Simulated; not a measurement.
Crystal: ZrO2.

```
CELL_PARAMETERS angstrom
5.42060 0.00000 0.00000
-1.93807 5.06841 0.00000
-1.70992 -2.48582 4.88659
ATOMIC_POSITIONS crystal
Zr 0.50000 0.00000 0.00000
Zr 0.68254 0.81711 0.49966
Zr 0.31746 0.18289 0.50034
O 0.32644 0.82661 0.23045
O 0.87397 0.03165 0.28554
O 0.46460 0.62533 0.71211
O 0.12603 0.96835 0.71446
O 0.53540 0.37467 0.28789
O 0.67356 0.17339 0.76955
```

The cell comes from a database or a generator and needn't be the stable form of this composition.

Base run:

| Quantity | Value |
| --- | --- |
| Program | unnamed code |
| Functional | r2SCAN |
| Potentials or basis | built-in PAW |
| Cutoff | 500 eV (not typed: the program's choice for these potentials) |
| k mesh | 5 × 5 × 5 |
| Occupations | fermi-dirac, width 0.05 eV |
| Spin | no spin polarisation |
| Hubbard terms | Zr d U = 5 eV |

Its results: band gap on the k mesh 5.64 eV, indirect (least direct gap 5.65 eV); pressure 4.6 GPa; largest force 0.153 eV/Å.

After a change of settings the same cell gave: band gap on the k mesh 5.68 eV, direct; pressure 5.7 GPa; largest force 0.196 eV/Å. Which change was it?
A. hubbard terms from Zr d U = 5 eV to none; hubbard projectors from ortho-atomic (the default) to none
B. hubbard terms from Zr d U = 5 eV to Zr d U = 6 eV
C. hubbard terms from Zr d U = 5 eV to Zr d U = 8 eV

B.

Caveats: odd divisions of the mesh miss points on the zone boundary, where band edges often lie, so the gap on the mesh can be too wide; the PAW data sets come from PBE, with cores solved anew for the run's functional, which leaves a small shift of forces and pressure; the density of states is complete only up to the lowest level of the last band computed.

Runs at the PBE level aren't shown here.

Time and hardware: 4 timed runs behind this (inputs of 9 atoms) took 26 to 65 s of wall time each, on 4 threads of Arm Neoverse N1 or Arm Neoverse V1. Of these: r2SCAN band structure, 26 s. Launch command: `dft run input.yaml --threads 4 --pin off --max-ram 11264MiB --backend cpu --events-out ev --progress --plain --runs-dir out`. The hosts were shared with other jobs. The program was a development build.
